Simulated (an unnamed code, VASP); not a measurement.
# TePt: VASP beside the unnamed code

File INCAR:

```
SYSTEM = TePt
ALGO = Normal ; EDIFF = 1E-7
ENCUT = 520 ; GGA = PE
ISIF = 2 ; ISMEAR = -1
LASPH = .True. ; LCHARG = .False.
LREAL = .False. ; LWAVE = .False.
NBANDS = 24 ; NELM = 80
PREC = Accurate ; SIGMA = 0.05
```

Contents of KPOINTS:

```
k-points
0
Gamma
  8 8 8
  0 0 0
```

File POSCAR:

```
TePt
1.0
    2.0204302308      1.1664959376      6.7916751456
   -2.0204302308      1.1664959376      6.7916751456
    0.0000000000     -2.3329918752      6.7916751456
Pt Te
2 2
Direct
    0.1296666667      0.1296666667      0.1296666667
    0.8703333333      0.8703333333      0.8703333333
    0.4020000000      0.4020000000      0.4020000000
    0.5980000000      0.5980000000      0.5980000000
```

The input input.yaml:

```yaml
crystal:
  lattice:
    - [2.0204302308, 1.1664959376, 6.7916751456]
    - [-2.0204302308, 1.1664959376, 6.7916751456]
    - [0.0, -2.3329918752, 6.7916751456]
  atoms:
    - { symbol: Pt, position: [0.1296666667, 0.1296666667, 0.1296666667] }
    - { symbol: Pt, position: [0.8703333333, 0.8703333333, 0.8703333333] }
    - { symbol: Te, position: [0.402, 0.402, 0.402] }
    - { symbol: Te, position: [0.598, 0.598, 0.598] }
hamiltonian:
  xc: pbe
  pseudopotentials: { kind: paw }
kpoints:
  mp_grid: { grid: [8, 8, 8] }
scf:
  occupations: { method: fermi_dirac, width: 0.05 }
output:
  forces: true
  stress: true
  eigenvalues: true
```

Change from the starting cell: volume scaled by 1.06.

Alike in both runs: task single point; functional PBE; k mesh 8 × 8 × 8; occupations fermi-dirac, width 0.05 eV; no spin polarisation.

|  | VASP | unnamed code |
| --- | --- | --- |
| version | VASP 6.6.1 | unnamed code |
| potentials or method | VASP PAW PBE potentials, release 64 (Pt, Te) | unnamed-code PAW |
| plane-wave cutoff (eV) | 520 | 420 |
| valence electrons in the cell | 32 | 68 |

The unnamed code gave:

| Item | Value |
| --- | --- |
| gap on the k mesh at the Fermi level (eV) | none |
| pressure (GPa) | -2.0 |
| largest component of the traceless stress (GPa) | 0.53 |
| rms of the force components (eV/Å) | 0.120 |

Which values does VASP return?

gap on the k mesh at the Fermi level (eV): none; pressure (GPa): -2.3; largest component of the traceless stress (GPa): 0.58; rms of the force components (eV/Å): 0.127.

Atom by atom the forces differ by 0.009 eV/Å (rms over components). A gap of «none» marks a metal or a gap that the smearing closes. With one functional, cell and mesh, what is left measures potentials, basis and numerics. The two sets of potentials don't hold the same shells in valence.

Spin-orbit coupling is left out, which matters for the levels of Pt, Te.

How long it took:

- unnamed code: 11 s of wall time on 1 thread of an Intel Xeon at 2.3 GHz, started by `dft run input.yaml --threads 1 --pin off --max-ram 3584MiB --backend cpu --events-out ev --progress --plain --runs-dir out`.

Each run was timed once on a shared host, so it is rough. A run may also have computed things that aren't shown. The unnamed code was a development build.
